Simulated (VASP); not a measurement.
GeSe: single point with PBE

The system is GeSe.

```xyz
2
Lattice="0.0000 2.8454 2.8454 2.8454 0.0000 2.8454 2.8454 2.8454 0.0000" Properties=species:S:1:pos:R:3 pbc="T T T"
Ge    0.0000    0.0000    0.0000
Se    2.8454    2.8454    2.8454
```

Measurements of this composition are mostly on another form, of space group No. 62.

```json
{
 "Program": "VASP 6.6.1",
 "Task": "single point",
 "Functional": "PBE",
 "Potentials or basis": "VASP PAW PBE potentials, release 64 (Ge_d, Se)",
 "Cutoff": "520 eV",
 "k mesh": "5 × 5 × 5",
 "Occupations": "gaussian, width 0.01 eV",
 "Spin": "no spin polarisation"
}
```

| Quantity | Value |
| --- | --- |
| Pressure | -0.9 GPa |

Levels at points of the mesh, in eV from the Fermi level:
```tsv
k point	band 6	band 7	band 8	band 9	band 10	band 11	band 12	band 13	band 14	band 15
(0.00, 0.00, 0.00)	-14.27	-5.32	-1.88	-1.88	-1.88	4.29	4.29	4.29	6.40	6.40
```

Wall time 6.6 s on 1 thread of Intel(R) Xeon(R) 6975P-C (Granite Rapids), with other jobs on the host, peak memory 0.16 GiB.

Caveat: this odd mesh misses L, where the gap lies, so gap, dielectric constants and Born charges aren't listed.
